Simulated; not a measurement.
SCF log, NiTe2

We look at NiTe2: an experimental structure (space group P-3m1, primitive cell doubled), with 6 atoms per cell. Source: COD entry 9009113; the sample's temperature and pressure aren't taken into account, and it need not be the stable phase.

These are results of DFT, PBE+U, PAW, plane waves, scalar-relativistic, not measurements.

Input file:

```yaml
crystal:
  lattice:
    - [3.86099823, 0.0, 0.0]
    - [-3.86099823, 6.68744511, 0.0]
    - [0.0, 0.0, 5.297]
  atoms:
    - { symbol: Ni, position: [0.0, 0.0, 0.0], spin: 2.0 }
    - { symbol: Ni, position: [0.0, 0.5, 0.0], spin: -2.0 }
    - { symbol: Te, position: [0.33333333, 0.33333333, 0.25] }
    - { symbol: Te, position: [0.33333333, 0.83333333, 0.25] }
    - { symbol: Te, position: [0.66666667, 0.16666667, 0.75] }
    - { symbol: Te, position: [0.66666667, 0.66666667, 0.75] }
magnetization:
  spin_polarized: true
hamiltonian:
  xc: pbe
  pseudopotentials: { kind: paw }
  hubbard: { sites: [{ species: Ni, l: d, u_eff: 2.5 }] }
basis:
  ecutwfc: 420
kpoints:
  mp_grid: { grid: [7, 4, 5] }
scf:
  occupations: { method: fermi_dirac, width: 0.05 }
  lower_state_search: "off"
output:
  forces: true
  stress: true
```

The run was started with:
```sh
dft run input.yaml --threads 2 --pin off --max-ram 5120MiB --backend cpu --events-out ev --progress --plain --runs-dir out
```

Output (shortened):

```
Warning: crystal.symmetry: narrowed to the stabiliser of the k-point mesh — unitary ops 4 → 2, anti-unitary 4 → 2; excluded 4 operations that carry a point of the 7×4×5 mesh (shift [0, 0, 0]) off the mesh (the run samples exactly the mesh kpoints.mp_grid names, as under crystal.symmetry.detect: false, and its converged state has the mesh's symmetry, not the crystal's; [...]
Ni: projections on atomic orbitals take those of the free atom [Ne] 3s2 3p6 3d8 4s2, of charge +0.00 (hamiltonian.pseudopotentials.projection_atoms); the dataset's partial waves leave at most 1.6e-6 of an orbital's norm unspanned inside its sphere
Te: projections on atomic orbitals take those of the free atom [Kr] 4d10 5s2 5p4, of charge +0.00 (hamiltonian.pseudopotentials.projection_atoms); the dataset's partial waves leave at most 7.8e-6 of an orbital's norm unspanned inside its sphere
Pseudopotentials: kind: paw
Pseudopotential: Ni, paw, valence charge 18, recommended cutoff 420 eV (normal), Ni.paw
Pseudopotential: Te, paw, valence charge 16, recommended cutoff 420 eV (normal), Te.paw
Functional definition: PBE
Crystal: 6 atoms, lattice volume = 136.770 Å³
Basis set: ecut = 420 eV, 2663 PW (Γ), exchange–correlation on 54×108×72 points (8 copies of the dense FFT grid, shifted against one another)
Bands: 63, of which v1, the nominal top of the filled ones, is band 50 counted from 1 (49 counted from 0)
Symmetry: 2 space group operations
k-points: 71 of 140
Non-local potential: Ni, projectors of the file, l = 0: 3, l = 1: 2, l = 2: 3, l = 3: 1
Non-local potential: Te, projectors of the file, l = 0: 2, l = 1: 2, l = 2: 2, l = 3: 2
Initial density: superposition of atomic densities (chi_scale 0.1, normalization cell)
Starting moments: Σ|m| = 4 μB on 2 of 6 sites
Initial wavefunctions: pseudopotential atomic-orbital guess
Functional: x = pbe(κ = 0.804, μ = 0.2195149727645171), c = pbe(β = 0.06672455060314922)
spin-down is spin-up translated by (0, 0.5, 0): one eigenproblem is solved per k-point and the antiferromagnetic symmetry of the starting moments is kept exactly by this SCF (crystal.symmetry.spin_inversion_symmetry: false solves both channels; [...]
SCF iter   1: F=—  HF=-39600.792070 eV  |F-HF|=—  |Δ(HF+E_count)|=         —  Δρ=1.22e-1 (↑1.22e-1 ↓1.22e-1)  dr2=3.41e1  dr2_m=1.11e1  M=0.000 μB ∫|m|=0.742 μB  β_m=0.30  ethr=3.10e-3  ⟨swp⟩=6.7  Hψ=17363  notcnv=0  defer=84
preconditioner: auto → Kerker (q_TF=auto, 2.590 Å⁻¹)  [metal: Δε(μ)=0.033 eV  Ē_g=10.283 eV  σ=0.050 eV  W_gap=0.16  n_scr=42 (ndim 8)  ℏωp=21.1 eV  f_vac=0.004  D(μ)=2.67/eV (n_scr^D=10)]
spin=Collinear: Kerker preconditioning applied to the charge; magnetization (m = ρ↑ − ρ↓) channel mixes plain (no charge-response kernel on spin).
SCF iter   2: F=—  HF=-39598.028455 eV  |F-HF|=—  |Δ(HF+E_count)|=    2.76e0  Δρ=7.34e-2 (↑7.34e-2 ↓7.34e-2)  dr2=2.44e0  dr2_m=5.75e0  M=0.000 μB ∫|m|=1.816 μB  β_m=0.30  ethr=3.10e-3  ⟨swp⟩=4.0  Hψ=10048  notcnv=0  defer=356
Mixer restart at iter 2: flushing history
spin-set hold released at iteration 2 (the charge has settled, or the pull on large starting moments outlasts its swing): the magnetisation degrees of freedom join the quasi-Newton model from the next iteration; the mixer history was flushed
SCF iter   3: F=—  HF=-39598.136034 eV  |F-HF|=—  |Δ(HF+E_count)|=   1.08e-1  Δρ=6.64e-2 (↑6.64e-2 ↓6.64e-2)  dr2=4.60e0  dr2_m=4.98e0  M=0.000 μB ∫|m|=1.229 μB  β_m=0.63  ethr=2.44e-3  ⟨swp⟩=2.3  Hψ=9408  notcnv=0  defer=336
SCF iter   4: F=—  HF=-39598.336906 eV  |F-HF|=—  |Δ(HF+E_count)|=   2.01e-1  Δρ=3.60e-2 (↑3.60e-2 ↓3.60e-2)  dr2=1.42e0  dr2_m=9.44e-1  M=0.000 μB ∫|m|=1.226 μB  β_m=0.80  ethr=2.44e-3  ⟨swp⟩=3.0  Hψ=6255  notcnv=0  defer=336
SCF iter   5: F=—  HF=-39598.427930 eV  |F-HF|=—  |Δ(HF+E_count)|=   9.10e-2  Δρ=1.92e-2 (↑1.92e-2 ↓1.92e-2)  dr2=1.46e0  dr2_m=4.59e-3  M=0.000 μB ∫|m|=0.556 μB  β_m=0.90  ethr=1.42e-3  ⟨swp⟩=2.6  Hψ=6974  notcnv=0  defer=336
SCF iter   6: F=—  HF=-39598.341654 eV  |F-HF|=—  |Δ(HF+E_count)|=   8.63e-2  Δρ=5.05e-3 (↑5.05e-3 ↓5.05e-3)  dr2=9.97e-2  dr2_m=7.46e-4  M=0.000 μB ∫|m|=0.126 μB  β_m=0.92  ethr=1.42e-3  ⟨swp⟩=2.0  Hψ=5506  notcnv=0  defer=336
SCF iter   7: F=—  HF=-39598.351053 eV  |F-HF|=—  |Δ(HF+E_count)|=   9.40e-3  Δρ=4.76e-3 (↑4.76e-3 ↓4.76e-3)  dr2=9.29e-2  dr2_m=2.28e-3  M=0.000 μB ∫|m|=0.165 μB  β_m=0.96  ethr=9.97e-5  ⟨swp⟩=1.0  Hψ=5078  notcnv=0  defer=336
SCF iter   8: F=—  HF=-39598.345343 eV  |F-HF|=—  |Δ(HF+E_count)|=   5.71e-3  Δρ=1.41e-3 (↑1.41e-3 ↓1.41e-3)  dr2=1.40e-3  dr2_m=2.11e-3  M=0.000 μB ∫|m|=0.134 μB  β_m=0.85  ethr=9.29e-5  ⟨swp⟩=2.0  Hψ=5180  notcnv=0  defer=336
SCF iter   9: F=—  HF=-39598.346471 eV  |F-HF|=—  |Δ(HF+E_count)|=   1.13e-3  Δρ=1.26e-3 (↑1.26e-3 ↓1.26e-3)  dr2=3.71e-3  dr2_m=9.86e-4  M=0.000 μB ∫|m|=0.094 μB  β_m=0.85  ethr=1.40e-6  ⟨swp⟩=2.3  Hψ=6113  notcnv=0  defer=336
SCF iter  10: F=—  HF=-39598.346994 eV  |F-HF|=—  |Δ(HF+E_count)|=   5.23e-4  Δρ=8.01e-4 (↑8.01e-4 ↓8.01e-4)  dr2=2.25e-3  dr2_m=2.46e-4  M=0.000 μB ∫|m|=0.051 μB  β_m=0.93  ethr=1.40e-6  ⟨swp⟩=2.0  Hψ=4739  notcnv=0  defer=336
SCF iter  11: F=—  HF=-39598.347084 eV  |F-HF|=—  |Δ(HF+E_count)|=   8.97e-5  Δρ=1.51e-4 (↑1.51e-4 ↓1.51e-4)  dr2=1.19e-4  dr2_m=2.08e-7  M=0.000 μB ∫|m|=0.001 μB  β_m=0.96  ethr=1.40e-6  ⟨swp⟩=2.0  Hψ=5135  notcnv=0  defer=336
SCF iter  12: F=—  HF=-39598.347075 eV  |F-HF|=—  |Δ(HF+E_count)|=   9.21e-6  Δρ=2.80e-5 (↑2.80e-5 ↓2.80e-5)  dr2=2.25e-6  dr2_m=4.83e-7  M=0.000 μB ∫|m|=0.003 μB  β_m=0.98  ethr=1.19e-7  ⟨swp⟩=2.0  Hψ=4742  notcnv=0  defer=336
SCF iter  13: F=—  HF=-39598.347074 eV  |F-HF|=—  |Δ(HF+E_count)|=   5.99e-7  Δρ=6.03e-6 (↑6.03e-6 ↓6.03e-6)  dr2=8.69e-8  dr2_m=2.33e-8  M=0.000 μB ∫|m|=0.001 μB  β_m=0.93  ethr=1.00e-10  ⟨swp⟩=3.1  Hψ=17583  notcnv=0
iter 14 did not close the SCF: its close was put off for a magnetic moment that had not settled (scf_convergence_deferred on its scf_iter line)
SCF iter  14: F=-39598.347074 eV  HF=-39598.347074 eV  |F-HF|=5.19e-9  |Δ(HF+E_count)|=   2.26e-8  Δρ=2.19e-6 (↑2.19e-6 ↓2.19e-6)  dr2=1.29e-8  dr2_m=3.91e-9  M=0.000 μB ∫|m|=0.000 μB  β_m=0.96  ethr=8.69e-11  ⟨swp⟩=2.0  Hψ=15415  notcnv=0
iter 15 did not close the SCF: its close was put off for a magnetic moment that had not settled (scf_convergence_deferred on its scf_iter line)
SCF iter  15: F=-39598.347074 eV  HF=-39598.347074 eV  |F-HF|=2.71e-8  |Δ(HF+E_count)|=   1.31e-8  Δρ=2.61e-6 (↑2.61e-6 ↓2.61e-6)  dr2=3.08e-8  dr2_m=2.34e-10  M=0.000 μB ∫|m|=0.000 μB  β_m=0.94  ethr=1.29e-11  ⟨swp⟩=1.9  Hψ=14613  notcnv=0
SCF iter  16: F=-39598.347074 eV  HF=-39598.347074 eV  |F-HF|=3.67e-8  |Δ(HF+E_count)|=   1.88e-9  Δρ=2.96e-6 (↑2.96e-6 ↓2.96e-6)  dr2=3.74e-8  dr2_m=2.34e-11  M=0.000 μB ∫|m|=0.000 μB  ethr=1.29e-11  ⟨swp⟩=2.0  Hψ=15380  notcnv=0
WARN: the starting moments were not kept: the SCF closed with an absolute magnetisation of 9.0e-6 μB, where they sum to 4 μB in size (2 sites). That is at most 0.1 of that sum. Measured as dr2_m measures the in/out step, that magnetisation stands 4.9e-11 eV from none, at or under the dr2_threshold of 1.0e-7 eV: it is no larger than a step whose dr2_m would equal this threshold. The system may hold no moment; this SCF shows only that its start led to no more than that. [...]
the last iteration of the SCF fills more bands at one k-point than at another: 47 at σ=↑ k=1 and 52 at σ=↑ k=61; 47 at σ=↓ k=1 and 52 at σ=↓ k=61 (a band counts as filled where it holds over half of its capacity, the bands of one level by their mean; [...]
SCF 1 converged in 16 iterations: F = -39598.347074 eV  dr2 = 3.74e-8
  greatest PAW one-centre occupation: 1.001 electrons in one spin orbital (limit 2), on the Ni atom at site 1 (counted from 0), in its partial waves of l = 1
SCF converged after 16 iterations
Magnetization: 0.0000 μB (50.0000 up, 50.0000 down)
Absolute magnetization: 0.0000 μB (∫|ρ↑−ρ↓|, with the PAW one-centre terms)
Spin contamination: 0.0000 ħ² per cell (⟨S²⟩ above its minimum at these occupations)
Per-site moments (μB) at R_I (Å): [(-1.3921e-6, 1.0695), (1.3921e-6, 1.0695), (-1.2181e-7, 1.0695), (1.2181e-7, 1.0695), (1.2181e-7, 1.0695), (-1.2181e-7, 1.0695)]
Free energy (F): -39598.347074 eV
Harris-Foulkes:  -39598.347074 eV  (|F-HF|=3.67e-8)
Internal energy: -39598.316816 eV  (E = F + TS)
E sigma→0 (E₀):  -39598.331945 eV
Entropy (-TS):   -0.030259 eV (-5.043 meV/atom)
Fermi energy:    12.193768 eV
--- Per-component energies (eV) ---
  E_band       = -1637.827024
  E_kinetic    = 1293.667506
  E_local      = -14078.303301  (includes V_loc(G=0)·N_el)
  E_nonlocal   = 41.445198
  E_hartree    = 7175.000629
  E_xc         = -667.310533
  E_vxc        = -636.163022  (∫ρ·V_xc dr)
  E_hubbard    = 2.179066  (on-site DFT+U / exact-exchange correction)
  E_vhub       = -17.962050  (the Hubbard potential's part of the band-sum identity)
  E_paw        = -21919.938835  (= ΣΔE_a)
  E_vpaw       = -2590.489716  (= ΣTr[D̂ρ^β])
  E_aug_tail   = 0.000381  (compensation charges beyond the density's cutoff)
  E_ewald      = -11445.056928
  E_smearing   = -0.030259  (= −TS)
  E_closure    = -0.000000  (closes the sum)
  Σ components = -39598.347074   (vs F -39598.347074, Δ=0.00e0)
--- Forces (eV/Å), atoms counted from 1 ---
  atom   1  Ni     0.00000000     0.00000000     0.00000000
  atom   2  Ni     0.00000000     0.00000000     0.00000000
  atom   3  Te     0.01239994     0.01398877    -0.06650913
  atom   4  Te     0.01239994     0.01398877    -0.06650913
  atom   5  Te    -0.01239994    -0.01398877     0.06650913
  atom   6  Te    -0.01239994    -0.01398877     0.06650913
  max |Σ_I F_I| component: 1.39e-17 eV/Å
--- Stress (GPa, compression-positive) ---
        1.177361      -0.021464      -0.013735
       -0.021464       1.181387      -0.038604
       -0.013735      -0.038604       0.157793
  P = ⅓ Tr σ = 0.8388 GPa (8.388 kbar)
```

A static U favours moments and orbital order; the result depends on U and need not be the measured state. The mesh has less symmetry than the lattice, which lowers the symmetry of the run. The program warns that the starting moments weren't kept.

The run took 88 s on 2 threads of Intel(R) Xeon(R) Processor @ 2.50GHz (Skylake/Cascade Lake), with other jobs on the host, peak memory 1.3 GiB.
